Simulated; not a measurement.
Molecular dynamics on a 2×2×2 supercell (16 atoms) of LaSb (Fm-3m), relaxed with r2SCAN. Forces come from PBEsol: Langevin thermostat and barostat (NPT), 300 K, steps of 2 fs. Spin polarisation is off, nuclei are classical, and the run is far too short for thermal averages.

```yaml
crystal:
  lattice:
    - [0.0, 6.5627699969, 6.5627699969]
    - [6.5627699969, 0.0, 6.5627699969]
    - [6.5627699969, 6.5627699969, 0.0]
  atoms:
    - { symbol: La, position: [0.0, 0.0, 0.0] }
    - { symbol: Sb, position: [0.25, 0.25, 0.25] }
    - { symbol: La, position: [0.0, 0.0, 0.5] }
    - { symbol: Sb, position: [0.25, 0.25, 0.75] }
    - { symbol: La, position: [0.0, 0.5, 0.0] }
    - { symbol: Sb, position: [0.25, 0.75, 0.25] }
    - { symbol: La, position: [0.0, 0.5, 0.5] }
    - { symbol: Sb, position: [0.25, 0.75, 0.75] }
    - { symbol: La, position: [0.5, 0.0, 0.0] }
    - { symbol: Sb, position: [0.75, 0.25, 0.25] }
    - { symbol: La, position: [0.5, 0.0, 0.5] }
    - { symbol: Sb, position: [0.75, 0.25, 0.75] }
    - { symbol: La, position: [0.5, 0.5, 0.0] }
    - { symbol: Sb, position: [0.75, 0.75, 0.25] }
    - { symbol: La, position: [0.5, 0.5, 0.5] }
    - { symbol: Sb, position: [0.75, 0.75, 0.75] }
kpoints:
  mp_grid: { grid: [2, 2, 2] }
hamiltonian:
  xc: pbesol
scf:
  occupations: { method: fermi_dirac, width: 0.026 }
md:
  ensemble: npt_langevin
  temperature: 300
  timestep: 2.0
  n_steps: 30
  initial_velocities: maxwell_boltzmann
  seed: 744
```

Command: `dft run input.yaml --threads 4 --pin off --max-ram 3686MiB --backend cpu --events-out ev --progress --plain --runs-dir out`. It ended after 7.6 min on 4 threads of Arm Neoverse N1 (shared host), load about 0.9 per core; peak host memory 2.4 GiB.

| step | t (fs) | T (K) | free energy F from step 0 (meV/atom) | kinetic energy (meV/atom) | pressure (GPa) | volume (Å³/atom) | largest force (eV/Å) |
| --- | --- | --- | --- | --- | --- | --- | --- |
| 0 | 0 | 281 | 0.0 | 36.4 | -2.42 | 35.33 | 0.00 |
| 1 | 2 | 278 | -0.2 | 35.9 | -2.39 | 35.31 | 0.04 |
| 2 | 4 | 271 | -0.8 | 35.0 | -2.33 | 35.27 | 0.08 |
| 3 | 6 | 264 | -1.7 | 34.1 | -2.23 | 35.19 | 0.12 |
| 4 | 8 | 278 | -2.7 | 35.9 | -2.09 | 35.10 | 0.16 |
| 5 | 10 | 266 | -3.9 | 34.3 | -1.92 | 34.98 | 0.20 |
| 6 | 12 | 255 | -5.0 | 32.9 | -1.71 | 34.84 | 0.24 |
| 7 | 14 | 238 | -6.0 | 30.7 | -1.50 | 34.70 | 0.28 |
| 8 | 16 | 245 | -6.8 | 31.7 | -1.25 | 34.54 | 0.32 |
| 9 | 18 | 243 | -7.3 | 31.4 | -0.98 | 34.38 | 0.36 |
| 10 | 20 | 239 | -7.4 | 30.9 | -0.73 | 34.22 | 0.40 |
| 11 | 22 | 224 | -7.2 | 29.0 | -0.49 | 34.08 | 0.45 |
| 12 | 24 | 220 | -6.7 | 28.4 | -0.27 | 33.95 | 0.49 |
| 13 | 26 | 209 | -6.0 | 27.1 | -0.07 | 33.84 | 0.53 |
| 14 | 28 | 191 | -5.1 | 24.6 | 0.09 | 33.75 | 0.56 |
| 15 | 30 | 182 | -4.0 | 23.5 | 0.25 | 33.66 | 0.60 |
| 16 | 32 | 170 | -2.9 | 22.0 | 0.41 | 33.58 | 0.63 |
| 17 | 34 | 173 | -1.7 | 22.4 | 0.57 | 33.50 | 0.66 |
| 18 | 36 | 158 | -0.4 | 20.4 | 0.70 | 33.43 | 0.69 |
| 19 | 38 | 165 | 0.9 | 21.4 | 0.83 | 33.37 | 0.72 |
| 20 | 40 | 152 | 2.2 | 19.6 | 0.92 | 33.32 | 0.75 |
| 21 | 42 | 155 | 3.4 | 20.0 | 1.00 | 33.29 | 0.77 |
| 22 | 44 | 152 | 4.6 | 19.7 | 1.06 | 33.26 | 0.79 |
| 23 | 46 | 133 | 5.7 | 17.2 | 1.11 | 33.24 | 0.81 |
| 24 | 48 | 114 | 6.7 | 14.8 | 1.13 | 33.23 | 0.83 |
| 25 | 50 | 149 | 7.6 | 19.3 | 1.15 | 33.23 | 0.84 |
| 26 | 52 | 151 | 8.2 | 19.5 | 1.12 | 33.25 | 0.84 |

The temperature starts at 281 K, is lowest at step 24 (114 K, 48 fs) and ends at 151 K. The thermostat hasn't had time to restore it. The atoms start on their lattice sites with kinetic energy alone, so much of it first passes into potential energy. The job's limit cut the run after 26 of 30 steps.

Positions (Å) and forces (eV/Å) at step 26:
```
cell (Å): 0.000 6.431 6.431; 6.431 0.000 6.431; 6.431 6.431 0.000
La   0.017   0.012   0.008     0.043   0.047   0.239
Sb   3.165   3.252   3.259     0.185  -0.242  -0.192
La   3.198   3.240  -0.044     0.221  -0.211   0.573
Sb   6.386   6.422   3.264     0.187  -0.004  -0.263
La   3.253  -0.051   3.288    -0.249   0.450  -0.323
Sb   6.491   3.232   6.448    -0.324  -0.395  -0.262
La   6.376   3.233   3.116     0.088  -0.221   0.391
Sb   9.579   6.469   6.475     0.527  -0.047  -0.115
La  -0.012   3.196   3.194    -0.001   0.017   0.013
Sb   3.335   6.420   6.452    -0.540   0.217   0.051
La   3.224   6.440   3.195    -0.149   0.020   0.310
Sb   6.489   9.667   6.354    -0.443  -0.161   0.274
La   3.130   3.268   6.456     0.593  -0.212   0.023
Sb   6.382   6.408   9.760     0.225   0.151  -0.511
La   6.473   6.308   6.410    -0.258   0.730   0.336
Sb   9.632   9.658   9.736    -0.104  -0.140  -0.544
```
